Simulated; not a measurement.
Density of states of FeSe2 (Pnnm, a = 4.803 Å, b = 5.777 Å, c = 3.599 Å, α = 90.00°, β = 90.00°, γ = 90.00°), in states per eV and primitive cell, averaged over bins of 0.4 eV. Method: DFT PBE, scalar-relativistic, plane waves, PAW.

Plane waves to 420 eV, a k mesh through Γ of 8×6×10 on the computed 6-atom cell and Gaussian smearing (0.02 eV); no spin polarisation.

The cell is relaxed at this level. The states (both spins) are summed by tetrahedra on a 12×9×15 mesh at the self-consistent density. Energies are bin centres; the table starts no lower than −8 eV and ends at 6 eV, or lower where the solved bands end.

The gap is 0.35 eV at this level, with the zero inside it.

| E − E_F (eV) | total | Fe 3d | Se 4p | Se 4s | Fe 4s |
| --- | --- | --- | --- | --- | --- |
| -7.05 | 0.81 | 0.05 | 0.69 | 0.01 | 0.06 |
| -6.65 | 3.79 | 0.27 | 3.18 | 0.08 | 0.23 |
| -6.25 | 4.76 | 0.44 | 3.86 | 0.15 | 0.27 |
| -5.85 | 2.46 | 0.27 | 1.97 | 0.09 | 0.11 |
| -5.45 | 2.58 | 0.32 | 2.03 | 0.11 | 0.10 |
| -5.05 | 3.13 | 0.46 | 2.43 | 0.12 | 0.09 |
| -4.65 | 2.84 | 0.52 | 2.12 | 0.09 | 0.08 |
| -4.25 | 4.07 | 0.90 | 2.96 | 0.08 | 0.08 |
| -3.85 | 6.43 | 1.94 | 4.25 | 0.08 | 0.09 |
| -3.45 | 5.61 | 1.91 | 3.48 | 0.08 | 0.08 |
| -3.05 | 5.36 | 1.53 | 3.60 | 0.08 | 0.06 |
| -2.65 | 4.72 | 1.12 | 3.40 | 0.06 | 0.03 |
| -2.25 | 2.45 | 0.76 | 1.59 | 0.03 | 0.01 |
| -1.85 | 3.24 | 1.88 | 1.21 | 0.04 | 0.03 |
| -1.45 | 6.50 | 4.76 | 1.48 | 0.06 | 0.04 |
| -1.05 | 10.65 | 9.31 | 0.93 | 0.05 | 0.06 |
| -0.65 | 8.45 | 7.30 | 0.88 | 0.04 | 0.06 |
| -0.25 | 2.14 | 1.55 | 0.50 | 0.01 | 0.01 |
| 0.15 | 0.41 | 0.32 | 0.05 | 0.04 | 0.00 |
| 0.55 | 4.17 | 2.57 | 1.18 | 0.32 | 0.03 |
| 0.95 | 5.74 | 2.81 | 2.47 | 0.29 | 0.04 |
| 1.35 | 5.00 | 2.14 | 2.55 | 0.16 | 0.02 |
| 1.75 | 4.38 | 1.73 | 2.41 | 0.08 | 0.02 |
| 2.15 | 4.79 | 1.68 | 2.87 | 0.05 | 0.02 |
| 2.55 | 4.40 | 1.54 | 2.68 | 0.02 | 0.01 |
| 2.95 | 1.11 | 0.41 | 0.65 | 0.01 | 0.00 |
| 3.35 | 0.00 | 0.00 | 0.00 | 0.00 | 0.00 |
| 3.75 | 0.00 | 0.00 | 0.00 | 0.00 | 0.00 |
| 4.15 | 0.00 | 0.00 | 0.00 | 0.00 | 0.00 |
| 4.55 | 0.01 | 0.00 | 0.00 | 0.00 | 0.00 |
| 4.95 | 0.57 | 0.02 | 0.05 | 0.01 | 0.08 |
| 5.35 | 1.41 | 0.03 | 0.13 | 0.03 | 0.25 |
| 5.75 | 2.39 | 0.06 | 0.24 | 0.05 | 0.52 |

The columns after the total are the Löwdin projections on the occupied valence shells of the potentials. The rest of the total lies in shells that are empty in the free atom, which aren't projected, and between the atoms.

A ferromagnetic start lost its moments in a first run, so spin was left out; other magnetic orders weren't tried.

Cost: 1 run of about 7.6 core-minutes, on Intel Xeon Processor @ 2.50GHz (Skylake/Cascade Lake) (shared hosts).